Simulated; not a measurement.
The cell is COD entry 1528803, as deposited and not checked against the literature; nothing was relaxed.

An input for GeS2 and the output that it gave: DFT, PBE, all-electron LAPW, scalar-relativistic.

```yaml
crystal:
  lattice:
    - [-2.74, 2.74, 4.5715]
    - [2.74, -2.74, 4.5715]
    - [2.74, 2.74, -4.5715]
  atoms:
    - { symbol: Ge, position: [0.0, 0.0, 0.0] }
    - { symbol: Ge, position: [0.75, 0.25, 0.5] }
    - { symbol: S, position: [0.375, 0.3637, 0.4887] }
    - { symbol: S, position: [0.6363, 0.125, 0.0113] }
    - { symbol: S, position: [0.875, 0.8863, 0.5113] }
    - { symbol: S, position: [0.1137, 0.625, 0.9887] }
kpoints:
  mp_grid: { grid: [4, 4, 5] }
  band_path:
    path:
      - [0.0, 0.0, 0.0]
      - [0.0, 0.0, 0.5]
      - [0.25, 0.25, 0.25]
      - [0.0, 0.5, 0.0]
      - [0.0, 0.0, 0.0]
      - [0.5, 0.5, -0.5]
      - [0.3398097911, 0.6601902089, -0.3398097911]
      - [-0.3398097911, 0.3398097911, 0.3398097911]
      - [0.0, 0.0, 0.0]
    npoints: 8
scf:
  occupations: { method: fermi_dirac, width: 0.03 }
hamiltonian:
  xc: pbe
  pseudopotentials: { kind: all_electron, lapw: { basis_error: 0.0005 } }
output:
  forces: true
  stress: true
  eigenvalues: true
  populations: true
  dos: { projected: true, de: 0.2, e_range: [-14, 8] }
```

Output:

```
Warning: crystal.symmetry: narrowed to the stabiliser of the k-point mesh — unitary ops 8 → 2; excluded 6 operations that carry a point of the 4×4×5 mesh (shift [0, 0, 0]) off the mesh (the run samples exactly the mesh kpoints.mp_grid names, as under crystal.symmetry.detect: false, and its converged state has the mesh's symmetry, not the crystal's; ε∞, the Born charges and the force constants of a linear response (`dielectric:` by the response, `phonons.method: dfpt`) are averaged over those of the crystal's operations that the state keeps within a tolerance, where `mesh_tensors`, `unaveraged_element` or `gamma_mean_max_change_ev_ang2` stands beside them; a row that `dielectric.field_direction` solves alone is averaged likewise, with nothing beside; a Γ-centred mesh of equal divisions is mapped onto itself by every operation and keeps the whole group, as does a half-shifted one under kpoints.further_shifts: images)
Ge: projections on atomic orbitals take those of the free atom 1s2 2s2 2p6 3s2 3p6 3d10 4s2 4p2, of charge +0.00 (hamiltonian.pseudopotentials.projection_atoms)
S: projections on atomic orbitals take those of the free atom 1s2 2s2 2p6 3s2 3p4, of charge +0.00 (hamiltonian.pseudopotentials.projection_atoms)
LAPW: plane waves up to 9.548 Å⁻¹, error target 5.0e-4 eV per atom; small_component_spin mean_spin; S in spheres of 0.995 Å, 14 of its electrons in bands, Dirac shells []; Ge in spheres of 1.217 Å, 22 of its electrons in bands, Dirac shells []
Engine: dft
Pseudopotentials: kind: all_electron
Pseudopotential: Ge, LAPW, valence charge 22, Koelling and Harmon's equation, gaussian nucleus
Pseudopotential: S, LAPW, valence charge 14, Koelling and Harmon's equation, gaussian nucleus
Functional definition: PBE
  parameter kappa = 0.804
  parameter beta = 0.06672455060314922
  exchange = pbe_x(kappa = kappa, mu = beta*pi^2/3)
  correlation = pbe_c(beta = beta)
Crystal: 6 atoms, lattice volume = 137.284 Å³
Basis set: ecut = 347.3609469365976 eV, 1985 PW (Γ), FFT grids on a1+a3, a2+a3, a3, exchange–correlation at level 2
Bands: 60, of which v1, the nominal top of the filled ones, is band 50 counted from 1 (49 counted from 0)
Symmetry: 2 space group operations
k-points: 27 of 80 (time reversal used)
Non-local potential: Ge, projectors of the file, none
Non-local potential: S, projectors of the file, none
Initial density: superposition of atomic densities (chi_scale 0.1, normalization cell, long waves kept (reshape's long-wave potential 0.04 eV rms))
Initial wavefunctions: plane waves of lowest kinetic energy (no species holds an atomic orbital)
Functional: x = pbe(κ = 0.804, μ = 0.2195149727645171), c = pbe(β = 0.06672455060314922)
iter 1 solved again at ethr=2.73e-3 eV; its pass at ethr=1.00e-1 eV (dr2=2.73e0 eV) is discarded
SCF iter   1: F=—  HF=-157685.941294 eV  |F-HF|=—  |Δ(HF+E_count)|=         —  Δρ=3.79e-2  dr2=2.73e0  ethr=2.73e-3  ⟨swp⟩=2.0  Hψ=10854  notcnv=0
preconditioner: auto → Resta (q_TF=auto, 2.588 Å⁻¹)  ε∞=2.6  [insulator: Δε(μ)=3.041 eV  Ē_g=17.970 eV  σ=0.030 eV  W_gap=1.00  n_scr=34 (ndim 8)  ℏωp=22.9 eV  f_vac=0.119  D(μ)=0.00/eV (n_scr^D=0)  ε∞_Penn≈2.6]
SCF iter   2: F=—  HF=-157685.132235 eV  |F-HF|=—  |Δ(HF+E_count)|=   8.09e-1  Δρ=1.70e-2  dr2=3.92e-1  ethr=2.73e-3  ⟨swp⟩=3.0  Hψ=4690  notcnv=0
SCF iter   3: F=—  HF=-157685.070987 eV  |F-HF|=—  |Δ(HF+E_count)|=   6.12e-2  Δρ=7.14e-3  dr2=7.07e-2  ethr=3.92e-4  ⟨swp⟩=2.0  Hψ=4644  notcnv=0
iter 4 solved again at ethr=6.43e-6 eV; its pass at ethr=7.07e-5 eV (dr2=6.43e-3 eV) is discarded
SCF iter   4: F=—  HF=-157685.073683 eV  |F-HF|=—  |Δ(HF+E_count)|=         —  Δρ=2.04e-3  dr2=6.38e-3  ethr=6.43e-6  ⟨swp⟩=2.0  Hψ=7939  notcnv=0
the basis was enlarged: its passes take 6.7 MiB over the memory plan, 2 of 2 planned eigensolver slots
SCF iter   5: F=—  HF=-157685.071632 eV  |F-HF|=—  |Δ(HF+E_count)|=   2.05e-3  Δρ=6.71e-4  dr2=6.51e-4  ethr=6.38e-6  ⟨swp⟩=2.0  Hψ=4469  notcnv=0
SCF iter   6: F=—  HF=-157685.072539 eV  |F-HF|=—  |Δ(HF+E_count)|=   9.07e-4  Δρ=1.82e-4  dr2=4.58e-5  ethr=6.51e-7  ⟨swp⟩=3.0  Hψ=4868  notcnv=0
SCF iter   7: F=—  HF=-157685.072641 eV  |F-HF|=—  |Δ(HF+E_count)|=   1.01e-4  Δρ=3.34e-5  dr2=1.75e-6  ethr=4.58e-8  ⟨swp⟩=3.0  Hψ=4800  notcnv=0
SCF iter   8: F=-157685.072646 eV  HF=-157685.072646 eV  |F-HF|=1.38e-7  |Δ(HF+E_count)|=   4.78e-6  Δρ=6.13e-6  dr2=5.79e-8  ethr=1.75e-9  ⟨swp⟩=3.0  Hψ=4801  notcnv=0
SCF 1 converged in 8 iterations: F = -157685.072646 eV  dr2 = 5.79e-8
NSCF: frozen V_eff on 65 k-points
SCF converged after 8 iterations
Free energy (F): -157685.072646 eV
Harris-Foulkes:  -157685.072646 eV  (|F-HF|=1.38e-7)
Internal energy: -157685.072646 eV  (E = F + TS)
E sigma→0 (E₀):  -157685.072646 eV
Fermi energy:    6.906758 eV
--- Per-component energies (eV) ---
  E_band       = -7304.236508
  E_kinetic    = 160279.655736
  E_xc         = -7133.231513
  E_electrostatic = -310831.496868  (all electrons and nuclei)
  E_smearing   = -0.000000  (= −TS)
  E_closure    = 0.000000  (closes the sum)
  E_atoms      = -157657.929599  (free atoms, spherical and without spin; not in F)
  Σ components = -157685.072646   (vs F -157685.072646, Δ=0.00e0)
  Basis errors (estimates in eV, not in F): energy 2.9e-4 per atom: plane waves 2.6e-4 (1.5e-4 summed), levels above the bands 1.2e-105, relativity 1.6e-8, radial functions 2.2e-5, core shells 1.9e-10; eigenvalues (radial functions only) 5.9e-7; not estimated: angular momenta, meshes, grids; target (lapw.basis_error) 5.0e-4; muffin-tin radii S 0.995 Å, Ge 1.217 Å
--- Forces (eV/Å), atoms counted from 1 ---
  atom   1  Ge    -0.00004881     0.00000044    -0.00023609
  atom   2  Ge     0.00000044    -0.00004881    -0.00023609
  atom   3  S      0.45907416     0.00021987     0.00014634
  atom   4  S     -0.00009565    -0.45914986     0.00008952
  atom   5  S     -0.45914986    -0.00009565     0.00008952
  atom   6  S      0.00021987     0.45907416     0.00014634
  max |Σ_I F_I| component: 4.56e-7 eV/Å
--- Stress (GPa, compression-positive) ---
        4.840196       0.000016      -0.000413
        0.000016       4.840196      -0.000413
       -0.000413      -0.000413       3.899890
  P = ⅓ Tr σ = 4.5268 GPa (45.268 kbar)
--- Band table (eV; the first three rows and the last of 27) ---
  k-point 0: bands = ["-199.0160", "-199.0160", "-199.0160", "-199.0160", "-157.9123", "-157.9123", "-143.8805", "-143.8805", "-143.8805", "-143.8805", "-143.8086", "-143.8086", "-143.8086", "-143.8086", "-143.6758", "-143.6758", "-143.6758", "-143.6758", "-105.0503", "-105.0503", "-105.0437", "-105.0437", "-105.0437", "-105.0437", "-18.8750", "-18.8610", "-18.8610", "-18.8547", "-18.8365", "-18.8365", "-18.8092", "-18.8053", "-18.7990", "-18.7968", "-8.7771", "-6.2220", "-6.2220", "-5.8030", "-3.4817", "0.4396", "0.9348", "0.9348", "1.7502", "2.2849", "3.6970", "3.9351", "3.9351", "5.3175", "5.3175", "5.6153", "8.4245", "8.7062", "8.8937", "10.8926", "10.8927", "11.5267", "12.9121", "12.9121", "13.4749", "14.1946"]
  k-point 1: bands = ["-199.0160", "-199.0160", "-199.0160", "-199.0160", "-157.9123", "-157.9123", "-143.8805", "-143.8805", "-143.8805", "-143.8805", "-143.8086", "-143.8086", "-143.8086", "-143.8086", "-143.6758", "-143.6758", "-143.6758", "-143.6758", "-105.0503", "-105.0503", "-105.0437", "-105.0437", "-105.0437", "-105.0437", "-18.8742", "-18.8631", "-18.8585", "-18.8529", "-18.8387", "-18.8386", "-18.8074", "-18.8045", "-18.7994", "-18.7975", "-8.5684", "-6.5860", "-6.2980", "-5.9110", "-3.0768", "-0.3530", "1.0731", "1.6878", "2.1371", "2.1594", "3.8884", "3.9662", "4.0610", "4.7758", "5.1881", "5.2277", "8.8464", "8.8721", "9.6586", "10.7114", "11.0883", "11.6298", "12.1799", "12.6708", "13.6885", "14.4910"]
  k-point 2: bands = ["-199.0160", "-199.0160", "-199.0160", "-199.0160", "-157.9123", "-157.9123", "-143.8805", "-143.8805", "-143.8805", "-143.8805", "-143.8086", "-143.8086", "-143.8086", "-143.8086", "-143.6758", "-143.6758", "-143.6758", "-143.6758", "-105.0503", "-105.0503", "-105.0437", "-105.0437", "-105.0437", "-105.0437", "-18.8715", "-18.8673", "-18.8524", "-18.8494", "-18.8440", "-18.8434", "-18.8038", "-18.8023", "-18.8010", "-18.7996", "-8.0078", "-7.2804", "-6.3569", "-6.1899", "-2.2464", "-1.3090", "1.5157", "1.8603", "2.0839", "2.8128", "3.3837", "3.9846", "4.6958", "4.7142", "5.2952", "5.3289", "8.5436", "8.6159", "10.0351", "10.6206", "10.8420", "11.2447", "11.8809", "12.9684", "13.7935", "14.0443"]
  k-point 26: bands = ["-199.0160", "-199.0160", "-199.0160", "-199.0160", "-157.9123", "-157.9123", "-143.8805", "-143.8805", "-143.8805", "-143.8805", "-143.8086", "-143.8086", "-143.8086", "-143.8086", "-143.6758", "-143.6758", "-143.6758", "-143.6758", "-105.0503", "-105.0503", "-105.0437", "-105.0437", "-105.0437", "-105.0437", "-18.8664", "-18.8664", "-18.8620", "-18.8620", "-18.8338", "-18.8338", "-18.8065", "-18.8065", "-18.7986", "-18.7986", "-7.6977", "-7.6977", "-6.3219", "-6.3219", "-1.4856", "-1.4856", "1.6828", "1.6828", "3.0733", "3.0733", "3.5062", "3.5062", "4.1033", "4.1033", "5.2133", "5.2133", "8.2325", "8.2325", "9.2478", "9.2478", "10.9890", "10.9890", "12.8599", "12.8599", "13.3712", "13.3712"]
--- Löwdin populations: 6 sites ---
  site symbol       q [e]
     0     Ge     31.3972
     1     Ge     31.3972
     2      S     16.2091
     3      S     16.2091
     4      S     16.2091
     5      S     16.2091
  spilling = 0.002885 (of n_electrons = 128.000000)
```

Run time: the run behind this (6 atoms in its input) took 4.6 min of wall time on 2 threads (processor not recorded). The program was a development build.
